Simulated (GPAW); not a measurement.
A calculation with GPAW 26.7.0 of InTe (ASE script, structure typed inline):

run.py

```python
from ase import Atoms
from ase.dft.bandgap import bandgap
from ase.io import write
from ase.units import GPa
from gpaw import GPAW, PW

atoms = Atoms(['Te', 'In'],
              cell=[[3.882356, 0.0, 0.0],
                    [0.0, 3.882356, 0.0],
                    [0.0, 0.0, 3.882356]],
              scaled_positions=[[0.5, 0.5, 0.5],
                                [0.0, 0.0, 0.0]],
              pbc=True)

calc = GPAW(mode=PW(600),
            xc='PBE',
            kpts={'size': (7, 7, 7), 'gamma': True},
            occupations={'name': 'fermi-dirac', 'width': 0.05},
            nbands=18,
            convergence={'density': 1e-05, 'energy': 1e-05},
            maxiter=150,
            txt='gpaw.txt')
atoms.calc = calc
energy = atoms.get_potential_energy()
forces = atoms.get_forces()
stress = atoms.get_stress()
calc.write('gs.gpw')
write('result.traj', atoms)
print(f'Energy: {energy:.6f} eV')
print('Forces (eV/A):')
print(forces.round(4))
print('Stress (GPa):', (stress / GPa).round(3))
print('Fermi level:', round(calc.get_fermi_level(), 4), 'eV')
print(f'Gap: {bandgap(calc)[0]:.4f} eV, direct: {bandgap(calc, direct=True)[0]:.4f} eV')
```

Potentials or basis: GPAW PAW data sets (gpaw-data 1.2.1), pw.

The run is started by

```console
$ OMP_NUM_THREADS=1 python run.py
```

The cell comes from a database or a generator and needn't be the stable form of this composition.

Problem. Write the same calculation in another form: native input, structure from a P1 CIF.

Solution. As run:

The input run.py:

```python
from ase.io import read
from gpaw import PW
from gpaw.dft import DFT

atoms = read('InTe.cif')

dft = DFT(atoms,
          mode=PW(600),
          xc='PBE',
          kpts={'size': (7, 7, 7), 'gamma': True},
          occupations={'name': 'fermi-dirac', 'width': 0.05},
          nbands=18,
          convergence={'density': 1e-05, 'energy': 1e-05},
          maxiter=150,
          txt='gpaw.txt')
print(f'Energy: {dft.calculate_energy():.6f} eV')
print('Forces (eV/A):')
print(dft.calculate_forces().round(4))
print('Stress (eV/A^3):', dft.calculate_stress().round(6))
dft.write_gpw_file('gs.gpw')
```

File InTe.cif:

```cif
data_InTe
_cell_length_a 3.88235600
_cell_length_b 3.88235600
_cell_length_c 3.88235600
_cell_angle_alpha 90.00000000
_cell_angle_beta 90.00000000
_cell_angle_gamma 90.00000000
_space_group_name_H-M_alt 'P1'
_space_group_name_Hall 'P 1'
_space_group_IT_number 1
loop_
_space_group_symop_operation_xyz
'x,y,z'
loop_
_atom_site_label
_atom_site_type_symbol
_atom_site_symmetry_multiplicity
_atom_site_Wyckoff_symbol
_atom_site_fract_x
_atom_site_fract_y
_atom_site_fract_z
_atom_site_occupancy
Te1 Te 1 a 0.5000000000 0.5000000000 0.5000000000 1
In1 In 1 a 0.0000000000 0.0000000000 0.0000000000 1
```

Potentials or basis: GPAW PAW data sets (gpaw-data 1.2.1), pw.

Run with:

```console
$ OMP_NUM_THREADS=1 python run.py
```

Both were run:

|  | ASE script, structure typed inline | native input, structure from a P1 CIF |
| --- | --- | --- |
| Pressure | -0.2 GPa | -0.2 GPa |
| Band gap on the k mesh | none (metal or under the smearing width) | none (metal or under the smearing width) |

Keys that steer only the numerical path or the files written may differ.

Cost: two timed runs behind this (PBE single point; inputs of 2 atoms) took 8.7 s of wall time each, on one thread of Intel Xeon Platinum 8581C (Emerald Rapids). The hosts were shared with other jobs.
